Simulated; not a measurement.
# Li2ZnCl4: Field gradients at the nuclei

The cell is a structure deposited in the COD, its atoms then relaxed with PBE in this cell.

```
CELL_PARAMETERS angstrom
12.77600 0.00000 0.00000
0.00000 7.41760 0.00000
0.00000 0.00000 6.11100
ATOMIC_POSITIONS crystal
Li 0.00000 0.00000 0.00000
Li 0.50000 0.00000 0.50000
Li 0.50000 0.50000 0.50000
Li 0.00000 0.50000 0.00000
Li 0.26976 0.25000 0.99327
Li 0.23024 0.75000 0.49327
Li 0.76976 0.25000 0.50673
Li 0.73024 0.75000 0.00673
Zn 0.08904 0.25000 0.41751
Zn 0.41096 0.75000 0.91751
Zn 0.58904 0.25000 0.08249
Zn 0.91096 0.75000 0.58249
Cl 0.08957 0.25000 0.78576
Cl 0.41043 0.75000 0.28576
Cl 0.58957 0.25000 0.71424
Cl 0.91043 0.75000 0.21424
Cl 0.42598 0.25000 0.24669
Cl 0.07402 0.75000 0.74669
Cl 0.92598 0.25000 0.25331
Cl 0.57402 0.75000 0.75331
Cl 0.16576 0.00682 0.24991
Cl 0.33424 0.99318 0.74991
Cl 0.66576 0.49318 0.25009
Cl 0.83424 0.50682 0.75009
Cl 0.83424 0.99318 0.75009
Cl 0.66576 0.00682 0.25009
Cl 0.33424 0.50682 0.74991
Cl 0.16576 0.49318 0.24991
```

Sites (sets of like atoms) are named by element and the number of their first atom in this list.

The numbers come from a DFT calculation (PBE, plane waves and PAW, scalar-relativistic, 420 eV cutoff, Γ-centred 3×4×5 k-points, Fermi–Dirac smearing 0.02 eV).

C_Q = eQV_zz/h, which is 24.18 MHz for Q = 1 b and V_zz = 10²¹ V/m²; η = (V_xx − V_yy)/V_zz.

⁷Li: I = 3/2, Q = -40.10 mb; ⁶⁷Zn: I = 5/2, Q = 122.0 mb; ³⁷Cl: I = 3/2, Q = -63.93 mb. Quadrupole moments are those of Pyykkö's year-2017 table.

(1) What field gradients does the calculation give at each kind of site?

Results:

(1) 

| site | atoms (order as listed) | first shell | V_zz (10²¹ V/m²) | η | C_Q (MHz) |
| --- | --- | --- | --- | --- | --- |
| Li1 | 1, 2, 3, 4 | 6 Cl at 2.54–2.61 Å | 0.023 | 0.56 | -0.022 |
| Li5 | 5, 6, 7, 8 | 6 Cl at 2.53–2.73 Å | 0.028 | 0.05 | -0.028 |
| Zn | 9, 10, 11, 12 | 4 Cl at 2.25–2.31 Å | -1.80 | 0.58 | -5.30 |
| Cl13 | 13, 14, 15, 16 | 1 Zn at 2.25 Å, 3 Li at 2.54–2.63 Å | 12.27 | 0.06 | -19.0 |
| Cl17 | 17, 18, 19, 20 | 1 Zn at 2.31 Å, 3 Li at 2.53–2.59 Å | 8.75 | 0.38 | -13.5 |
| Cl21 | 21, 22, 23, 24, 25, 26, … | 1 Zn at 2.29 Å, 3 Li at 2.55–2.73 Å | 9.51 | 0.24 | -14.7 |

At Cl13, Cl17 and Cl21 V_zz points along its shortest bond, to Zn (within 4°) in each case.

The relaxation (5 steps) took 7.4 min of wall time (7.4 min of CPU time) and 1.4 GiB at its peak, on 1 thread of Arm Neoverse V1 (aarch64; 8 cores open to the job, memory cap 3.0 GiB, no GPU), a shared host with a load of 0.3 a core.
